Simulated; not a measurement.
## A point defect in GaAs

Computed with an electronic-structure code, DFT PBEsol, scalar-relativistic, plane waves, PAW. Settings: 420 eV cutoff, 3×3×3 k-mesh, Gaussian smearing of 0.02 eV, collinear spin in charge +1, -1 alone.

Host crystal, relaxed:

```xyz
2
Lattice="0.0000 2.8290 2.8290 2.8290 0.0000 2.8290 2.8290 2.8290 0.0000" Properties=species:S:1:pos:R:3 pbc="T T T"
Ga    0.0000    0.0000    0.0000
As    1.4145    1.4145    1.4145
```

Supercell of 32 atoms, rows in host cell vectors: 1 -3 1; -3 1 1; 1 1 -3. Atoms relax at the host's cell, keeping the symmetry that the supercell leaves at the site. The cell is small, so energies carry finite-size errors of tenths of an eV. The host's Kohn–Sham gap is 0.43 eV. Atoms are taken from and returned to the elements' standard states. Charged cells are corrected for image charges with the computed static dielectric tensor (mean 16.2) and aligned with the host's potential at far atoms (alignment terms reach 0.43 eV; the program doubts the alignment in some charges, where it is up to 0.43 eV). No band-filling term is added, and the Fermi level counts from the host's valence band top.

Starting moments were lost in some runs.

The defect is a foreign atom on an As site at (0.250, 0.250, 0.250) of the host cell.

```tsv
charge	E_f at the valence band top (eV)	over the neutral state (eV)	moment (μB)	largest move (Å)	atoms near the site
+1	1.20	0.13	0.00	0.39	4 Ga at 2.06 Å
0	1.07	0.00	0.00	0.38	4 Ga at 2.07 Å
-1	1.94	0.87	0.00	0.39	4 Ga at 2.06 Å
```

Among the charges computed the stable one is 0 at the valence band top and stays so across the gap. In charge +1 the extra carrier would gain by moving to a band edge of the host, so it isn't bound in the gap. In charge +1, 0, -1 the cell has partly filled bands: a level of the defect may be part filled, the carrier may sit in the host's bands, or levels may cross between the k points, so transitions that involve it are doubtful.

Task: Which element is it? Judge by the nearest distance in charge 0 and covalent radii.
A. Tl
B. Se
C. Rb
D. K
E. N

Result: E. The nearest neighbour is Ga at 2.07 Å, and the summed covalent radii with Ga are 3.25 Å for K, 1.93 Å for N, 3.42 Å for Rb, 2.42 Å for Se, 2.67 Å for Tl, so N fits best. Bonds can miss such sums by a tenth of an ångström or more.

Cost: 7 of the runs behind this (inputs of 2 to 32 atoms) took 1.2 s to 4.2 min of wall time each (median 47 s), on 4 threads of Arm Neoverse V1 (where recorded). For example: PBEsol single point, 47 s; PBEsol relaxation (3 runs), 3 to 4.2 min each. Launch command of the longest: `dft run input.yaml --threads 4 --pin off --max-ram 10240MiB --backend cpu --events-out ev --progress --plain --runs-dir out`. Each time covers all that its run computed. Some machines were shared with other jobs. The program was a development build.
